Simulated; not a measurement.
The system is NiI2.

```
I Ni
1.0
     1.94600    1.12352    6.54467
    -1.94600    1.12352    6.54467
     0.00000   -2.24705    6.54467
I Ni
2 1
Direct
  0.75000 0.75000 0.75000
  0.25000 0.25000 0.25000
  0.00000 0.00000 0.00000
```

Base run:

- Program: an electronic-structure code
- Functional: PBEsol
- Potentials or basis: built-in PAW
- Cutoff: 420 eV (not typed: the program's choice for these potentials)
- k mesh: 8 × 8 × 8
- Occupations: fermi-dirac, width 0.05 eV
- Spin: collinear spin, ferromagnetic start
- Starting moments: [0.0, 0.0, 1.0] μB
- Hubbard terms: Ni d U = 2 eV

Its results: band gap on the k mesh 0.20 eV, indirect (least direct gap 0.60 eV); pressure -2.7 GPa; net moment 1.99 μB per cell; site moments I +0.21; Ni +1.33 μB; largest force 0.923 eV/Å.

Q: After a change of settings the same cell gave: band gap on the k mesh 0.88 eV, indirect (least direct gap 1.25 eV); pressure -1.2 GPa; net moment 2.00 μB per cell; site moments I +0.16; Ni +1.51 μB; largest force 0.696 eV/Å. Which change was it?
A. hubbard terms from Ni d U = 2 eV to Ni d U = 1 eV
B. hubbard terms from Ni d U = 2 eV to none; hubbard projectors from ortho-atomic (the default) to none
C. hubbard terms from Ni d U = 2 eV to Ni d U = 6 eV

A: C.

Caveats: the magnetic or orbital state may not be the lowest; spin-orbit coupling is left out, which moves the levels of the heavy elements; the PAW data sets come from PBE, with cores solved anew for the run's functional, which leaves a small shift of forces and pressure; the density of states is complete only up to the lowest level of the last band computed.

Cost: 8 timed runs behind this (inputs of 3 atoms) took 39 to 99 s of wall time each (median 47 s), on 2 threads of Arm Neoverse V1. Launch command: `dft run input.yaml --threads 2 --pin off --max-ram 5632MiB --backend cpu --events-out ev --progress --plain --runs-dir out`. The hosts were shared with other jobs. The program was a development build.
